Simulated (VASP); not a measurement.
EuMn2P2 under changes of volume

One of the cells (21.330 Å³/atom); the others are scaled copies at fixed shape and fractional positions:

```
CELL_PARAMETERS angstrom
4.17044 0.00000 0.00000
-2.08522 3.61171 0.00000
0.00000 0.00000 7.08058
ATOMIC_POSITIONS crystal
Eu 0.00000 0.00000 0.00000
Mn 0.66667 0.33333 0.38000
Mn 0.33333 0.66667 0.62000
P 0.66667 0.33333 0.74000
P 0.33333 0.66667 0.26000
```

```yaml
Program: VASP 6.6.1
Functional: PBEsol
Potentials_or_basis: VASP PAW PBE potentials, release 64 (Eu, Mn_pv, P)
Cutoff: 520 eV
k_mesh: 8 × 8 × 4
Occupations: fermi-dirac, width 0.05 eV
Spin: collinear spin, ferromagnetic start
Starting_moments: "[7.0, 4.0, 4.0, 0.0, 0.0] μB"
```

```tsv
volume (Å³/atom)	energy over the lowest point (meV/atom)	pressure (GPa)	moment (μB per cell)	largest force (eV/Å)
19.657	0.00	-12.3	12.65	1.348
20.075	32.85	-12.5	12.98	1.249
20.494	65.87	-12.4	13.36	1.125
21.330	129.57	-11.4	14.33	0.814
21.748	?	?	?	?
22.167	182.82	-10.3	15.29	0.589
```

Q: What does the run at 21.748 Å³/atom give?

A: Energy over the lowest point 156.98 meV/atom; pressure -10.3 GPa; moment 14.98 μB per cell; largest force 0.641 eV/Å.

Worked out: A Birch-Murnaghan fit of order 3 (a polynomial in V^(-2/3)) to the other rows has no minimum within the range. It gives 157.78 meV/atom at 21.748 Å³/atom, against the run's 156.98, and -dE/dV = -10.2 GPa, against -10.3. A parabola through the other rows of the moment, of slope 1.22 μB per Å³/atom there, gives 14.78 μB, against the run's 14.98.

Energies are extrapolated to zero smearing.

Caveats: the PAW data sets were made with another functional, which shifts forces and pressure a little; without U or exact exchange the f levels are misplaced, which can close gaps and shift moments and volumes; only a ferromagnetic start was run, and an antiferromagnetic order may lie lower in energy.

Run times: 6 timed runs behind this (PBEsol equation of state; inputs of 5 atoms) took 2.8 to 4.1 min of wall time each (median 3.1 min), on 2 MPI ranks of Intel Xeon 6975P-C (Granite Rapids). Launch command: `mpirun -np 2 vasp_std > vasp.out`. The hosts were shared, so the times are rough.
